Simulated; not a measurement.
Relaxed bulk Li$_{3}$Pb, space group Fm-3m (No. 225):

```yaml
crystal:
  lattice:
    - [0.00000, 3.35083, 3.35083]
    - [3.35083, 0.00000, 3.35083]
    - [3.35083, 3.35083, 0.00000]
  atoms:
    - { symbol: Li, position: [0.50000, 0.50000, 0.50000] }
    - { symbol: Li, position: [0.25000, 0.25000, 0.25000] }
    - { symbol: Li, position: [0.75000, 0.75000, 0.75000] }
    - { symbol: Pb, position: [0.00000, 0.00000, 0.00000] }
```

Miller indices refer to the conventional cell of Fm-3m (No. 225), a = 6.702 Å, b = 6.702 Å, c = 6.702 Å, α = 90.00°, β = 90.00°, γ = 90.00°.

The (111) slab of 12 planes, 10.6 Å thick with 15 Å of vacuum as cut; outer planes Li (top) and Li (bottom).

Method: DFT PBE, scalar-relativistic, plane waves, PAW. Plane waves to 420 eV, a k mesh through Γ of 9×9×1 on the computed 12-atom cell and Gaussian smearing (0.10 eV); no spin polarisation. The cell repeats along c with a dipole correction in the vacuum.

The slab's inner planes relax by over 3 % too, so it holds no bulk-like region.

Results for the relaxed slab:

```json
{"Surface energy (mean of both faces)": "0.60 J/m²", "Work function": "3.14 eV (top), 2.82 eV (bottom)", "Dipole of the slab along +c, per cell": "-0.0341 e·Å"}
```

Relaxation lowers the energy by 0.067 J/m² a face; the largest move is 0.299 Å.

| plane (bottom to top) | atoms | spacing to next, bulk (Å) | relaxed (Å) | change (%) |
| --- | --- | --- | --- | --- |
| 1 | Li | 0.967 | 0.865 | -10.6 |
| 2 | Li | 0.967 | 0.572 | -40.8 |
| 3 | Pb | 0.967 | 1.181 | +22.1 |
| 4 | Li | 0.967 | 0.966 | -0.1 |
| 5 | Li | 0.967 | 0.849 | -12.3 |
| 6 | Li | 0.967 | 1.105 | +14.2 |
| 7 | Pb | 0.967 | 0.839 | -13.2 |
| 8 | Li | 0.967 | 1.010 | +4.4 |
| 9 | Li | 0.967 | 1.114 | +15.1 |
| 10 | Li | 0.967 | 0.717 | -25.8 |
| 11 | Pb | 0.967 | 1.074 | +11.1 |
| 12 | Li |  |  |  |

With no bulk-like middle, the error of these values can't be bounded. Other terminations of this plane can be more stable.

Spin-orbit coupling is left out, which matters for the bands of heavy elements.

γ = (E_slab − N·E_bulk)/2A = 1.450 eV / (2 × 19.45 Å²) = 37.3 meV/Å² = 0.60 J/m², with N = 12 atoms. The top two spacings change in opposite senses (+11.1 and -25.8 %). The faces differ by 0.32 eV because the slab carries a dipole: a dipole layer of p per area A shifts the vacuum level by e·p/(ε0·A) = 180.95 V·Å × 0.0341 e·Å / 19.45 Å² = 0.32 eV.

Although both faces end in Li, they aren't equivalent: two Li planes cover the outermost Pb at the bottom, but only one does at the top. The thicker Li cover goes with the lower work function, 2.82 eV against 3.14 eV. This fits electropositive Li giving up charge to Pb, with the positive layer outside lowering the barrier to electron escape, though the split between charge transfer and relaxation isn't resolved here.

Each Pb plane ends up with one shortened and one lengthened Li–Pb spacing, so the relaxation isn't a simple inward contraction of the surface. The large percentages overstate the bond strain: in this open, bcc-like stacking the planes lie close together and neighbouring atoms are offset mainly sideways, so a sizeable change in spacing alters the bond lengths far less. Soft metallic and partly ionic bonding probably makes such shifts cheap, in line with the small energy gain. The mean surface energy doesn't show which of the two faces costs less to form.

Wall times, where recorded: PBE cell relaxation (4 atoms), 8.7 s; PBE single point (2 runs, 4 to 12 atoms), 1.4 to 17 s each; PBE relaxation (12 atoms), 93 s. They ran on 2 threads of Arm Neoverse V1. Launch command: `dft run input.yaml --threads 2 --pin off --max-ram 4096MiB --backend cpu --events-out ev --progress --plain --runs-dir out`. The times give a sense of scale, and aren't a controlled comparison. The hosts were shared, so the times are rough. The program was a development build.
